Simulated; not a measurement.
input.yaml

```yaml
crystal:
  lattice:
    - [1.6413429095, 0.9476297706, 6.33028588]
    - [-1.6413429095, 0.9476297706, 6.33028588]
    - [0.0, -1.8952595413, 6.33028588]
  atoms:
    - { symbol: Mo, position: [0.333150645, 0.333150645, 0.333150645], spin: 1.0 }
    - { symbol: Se, position: [0.7545203474, 0.7545203474, 0.7545203474] }
    - { symbol: Se, position: [0.578562341, 0.578562341, 0.578562341] }
basis:
  ecutwfc: 500
kpoints:
  mp_grid: { grid: [12, 12, 12] }
  band_path: { path: [VBM, CBM], npoints: 2 }
hamiltonian:
  xc: r2scan
scf:
  occupations: { method: gaussian, width: 0.02 }
output:
  forces: false
  stress: false
  eigenvalues: true
  populations: true
magnetization:
  spin_polarized: true
checkpoint:
  read: start.run
  write: ck
  compress: false
  write_wavefunctions: false
  write_every: 100000
```

Launched with
```bash
dft run input.yaml --threads 1 --pin off --max-ram 2560MiB --backend cpu --events-out ev --progress --plain --runs-dir out
```

Theory: DFT r2SCAN, scalar-relativistic, plane waves, PAW.

Part of what the program printed, abridged (iterations and final results):

```
SCF iter   1: F=—  HF=-15926.035012 eV  |F-HF|=—  |Δ(HF+E_count)|=         —  Δρ=1.07e-6 (↑8.63e-7 ↓1.07e-6) dr2=2.59e-9  dr2_τ=4.75e-11  dr2_m=1.58e-11  M=0.000 μB ∫|m|=0.000 μB  β_m=0.30  ethr=1.18e-7  ⟨swp⟩=3.9  Hψ=72340  notcnv=0
spin=Collinear: Resta preconditioning applied to the charge; magnetization (m = ρ↑ − ρ↓) channel mixes plain (no charge-response kernel on spin).
SCF iter   2: F=-15926.035012 eV  HF=-15926.035012 eV  |F-HF|=6.00e-11  |Δ(HF+E_count)|=   5.43e-8  Δρ=3.70e-7 (↑3.64e-7 ↓3.70e-7) dr2=1.29e-10  dr2_τ=3.82e-11  dr2_m=1.14e-11  M=0.000 μB ∫|m|=0.000 μB  ethr=5.62e-12  ⟨swp⟩=5.9  Hψ=40978  notcnv=0
SCF 1 converged in 2 iterations: F = -15926.035012 eV  dr2 = 1.29e-10
WARN: the starting moments were not kept: the SCF closed with an absolute magnetisation of 9.7e-6 μB, where they sum to 1 μB in size (1 site). That is at most 0.1 of that sum. Measured as dr2_m measures the in/out step, that magnetisation stands 1.1e-11 eV from none, at or under the dr2_threshold of 1.0e-7 eV: it is no larger than a step whose dr2_m would equal this threshold. The system may hold no moment; this SCF shows only that its start led to no more than that. This SCF took its magnetisation from a saved state (the deck's checkpoint.read, a session's seed or a resume), or from the single point or search that the run made first, and not from the starting moments. Where the run's atoms  ...
this state was not tested for a lower state beside it, because the mixer in use, unlike msr1, does not test its closes by its own steps (another_mixer; see scf.mixing.algorithm and scf.lower_state_search)
SCF converged after 2 iterations
Magnetization: 0.0000 μB (23.0000 up, 23.0000 down)
Absolute magnetization: 0.0000 μB (∫|ρ↑−ρ↓|, with the PAW one-centre terms)
Spin contamination: 0.0000 ħ² per cell (⟨S²⟩ above its minimum at these occupations)
Per-site moments (μB) at R_I (Å): [(3.84978612e-6, 1.04191418), (-1.22440016e-6, 1.04250853), (-1.26497619e-6, 1.04191418)]
Free energy (F): -15926.035012 eV
Harris-Foulkes:  -15926.035012 eV  (|F-HF|=6.00e-11)
Internal energy: -15926.035012 eV  (E = F + TS)
E sigma→0 (E₀):  -15926.035012 eV
Fermi energy:    13.262177 eV
--- Per-component energies (eV) ---
  E_band       = -834.368909
  E_kinetic    = 679.843713
  E_local      = -5696.652833  (includes V_loc(G=0)·N_el)
  E_nonlocal   = -1047.488012
  E_hartree    = 2701.572425
  E_xc         = -376.415509
  E_vxc        = -469.323092  (∫ρ·V_xc dr)
  E_paw        = -7067.469981  (= ΣΔE_a)
  E_vpaw       = 268.901738  (= ΣTr[D̂ρ^β])
  E_aug_tail   = -0.000407  (compensation charges beyond the density's cutoff)
  E_vtau       = 27.205080  (kinetic-family band-sum trace: ∫τ·v_τ [+ j·A + Jᵃ·Aᵃ] dr)
  E_ewald      = -5115.673663
  E_core_change = -3.750744  (= ΣΔE_core)
  E_smearing   =  0.000000  (= −TS)
--- Band table (eV; the first three rows and the last of 378) ---
  k-point 0 ↑: bands = ["-50.4548", "-35.9291", "-35.9291", "-35.9278", "-35.9278", "-35.8951", "-35.8951", "-35.8913", "-35.8913", "-35.8809", "-35.8754", "-23.8794", "-23.6781", "-23.6781", "-2.8296", "-1.2695", "5.8680", "10.0871", "10.0871", "11.0798", "11.0798", "11.5487", "12.0228", "15.2572", "15.2572", "15.6884", "15.6884", "18.7057", "21.3394"]
  k-point 1 ↑: bands = ["-50.4530", "-35.9291", "-35.9288", "-35.9278", "-35.9275", "-35.8952", "-35.8952", "-35.8915", "-35.8914", "-35.8807", "-35.8753", "-23.8750", "-23.6980", "-23.6826", "-2.7245", "-1.2242", "5.9996", "9.8337", "10.1895", "10.6677", "10.9084", "11.5537", "12.1534", "15.1001", "15.2367", "15.3810", "15.5650", "19.2465", "21.8578"]
  k-point 2 ↑: bands = ["-50.4481", "-35.9290", "-35.9278", "-35.9278", "-35.9265", "-35.8955", "-35.8953", "-35.8918", "-35.8915", "-35.8803", "-35.8748", "-23.8629", "-23.7520", "-23.6948", "-2.4226", "-1.0942", "6.3557", "9.1968", "9.8960", "10.4663", "10.5122", "11.5332", "11.9248", "14.4226", "15.1988", "15.2221", "15.7137", "20.1302", "22.0136"]
  k-point 188 ↓: bands = ["-50.4548", "-35.9291", "-35.9291", "-35.9278", "-35.9278", "-35.8953", "-35.8953", "-35.8912", "-35.8912", "-35.8807", "-35.8756", "-23.8795", "-23.6781", "-23.6781", "-2.4300", "-1.8620", "7.2657", "9.0459", "10.0582", "10.0582", "11.1292", "11.1292", "12.8073", "15.4192", "15.4192", "15.4779", "15.4779", "19.1361", "22.0058"]
--- Löwdin populations: 3 sites ---
  site symbol q [e]    m [muB]
     0     Mo     13.7280     0.0000
     1     Se     16.0569     0.0000
     2     Se     16.0501     0.0000
  spilling = 0.003587 (of n_electrons = 46.000000)
```

The run converged.

The run took 2.8 min on 1 thread of Arm Neoverse V1, with other jobs on the host, peak memory 0.94 GiB.

The run starts from the saved density of an earlier one, so iterations and time are fewer than from atoms.

The cell holds layers, and r2SCAN describes their binding at middle range but leaves out its long-range dispersion part.